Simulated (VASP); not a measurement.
# Find the fault: BN, energy difference of two geometries

BN, P6_3/mmc (no. 194), 4 atoms in the cell. PBE, energy difference of two geometries; PAW potentials N, B (PBE set).

VASP stops with «The number of bands is not sufficient to hold all electrons. I am sorry, but this calculation does not make sense. If you want to calculate only selected states, you need to set either EFERMI or EREF. EREF specifies around which energy states are supposed to be calculated. I found NBANDS = 7, NELECT = 16».

The input:

INCAR:
```
ALGO     = Normal         # electronic algorithm
EDIFF    = 1E-6           # SCF threshold, eV
EFERMI   = MIDGAP       
ENCUT    = 520            # plane-wave cutoff, eV
GGA      = PE             # functional
GGA_COMPAT= F            
ISIF     = 2              # what is computed and relaxed
ISMEAR   = 0              # smearing method
LASPH    = T              # aspherical terms in the spheres
LCHARG   = F              # write CHGCAR
LREAL    = F              # projectors in reciprocal space
LWAVE    = F              # write WAVECAR
NBANDS   = 7              # bands
NELM     = 59             # most SCF steps
PREC     = Accurate       # precision mode
SIGMA    = 0.03           # smearing width, eV
```

KPOINTS:
```
Automatic mesh
0
Gamma
  10 10 4
  0 0 0
```

POSCAR:
```
BN
1.0
    2.4982400000      0.0000000000      0.0000000000
   -1.2491200000      2.1635393048      0.0000000000
    0.0000000000      0.0000000000      6.6357000000
N B
2 2
Direct
    0.6666666667      0.3333333333      0.2500000000
    0.3333333333      0.6666666667      0.7500000000
    0.6666666667      0.3333333333      0.7500000000
    0.3333333333      0.6666666667      0.2500000000
```

Commands:
```
cat potpaw_PBE.64/N/POTCAR potpaw_PBE.64/B/POTCAR > POTCAR
mpirun -np 1 vasp_std > vasp.out
```

## Answer

Cause: too few bands. NBANDS has to hold all electrons and, with smearing, some empty bands too.

Changes that mend it:
```
- NBANDS = 7
```

The faulty run was also given a lower NELM, to keep it short.
